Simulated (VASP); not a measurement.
Set up this calculation in VASP 6.6.1, as the native input.

```
Task                   : single point
Functional             : PBEsol
Potentials or basis    : VASP PAW PBE potentials, release 64 (Pd, Li_sv)
Cutoff                 : 520 eV
k mesh                 : 9 × 9 × 9
Occupations            : fermi-dirac, width 0.05 eV
Spin                   : no spin polarisation
Hubbard terms          : Pd d U = 6 eV
Further INCAR settings : ALGO = Normal; EDIFF = 1e-06
```

The structure of LiPd lies in POSCAR:

```
LiPd
1.0
    2.9770000000      0.0000000000      0.0000000000
    0.0000000000      2.9770000000      0.0000000000
    0.0000000000      0.0000000000      2.9770000000
Pd Li
1 1
Direct
    0.5000000000      0.5000000000      0.5000000000
    0.0000000000      0.0000000000      0.0000000000
```

The input as run:

INCAR

```
PREC = Accurate
ENCUT = 520
EDIFF = 1E-6
ISMEAR = -1
SIGMA = 0.05
LREAL = False
LASPH = True
NELM = 60
ALGO = Normal
ISIF = 2
LWAVE = False
LCHARG = False
LMAXMIX = 4
LDAU = True
LDAUTYPE = 2
LDAUL = 2 -1
LDAUU = 6 0
LDAUJ = 0 0
LDAUPRINT = 1
GGA = PS
```

KPOINTS

```
Automatic mesh
0
Gamma
  9 9 9
```

Potentials or basis: VASP PAW PBE potentials, release 64 (Pd, Li_sv).

The run is started by

```sh
$ cat potpaw_PBE.64/Pd/POTCAR potpaw_PBE.64/Li_sv/POTCAR > POTCAR
$ mpirun -np 1 vasp_std > vasp.out
```

Results of the run:

| Property | Result |
| --- | --- |
| Band gap on the k mesh | none (metal or under the smearing width) |

Caveat: U without spin polarisation on a metal has little footing; the U is typed as a test and isn't derived for this compound.

Wall time 4.5 s on 1 thread of AMD EPYC 9R45 96-Core Processor (Zen 5) (shared host), peak memory 0.11 GiB.
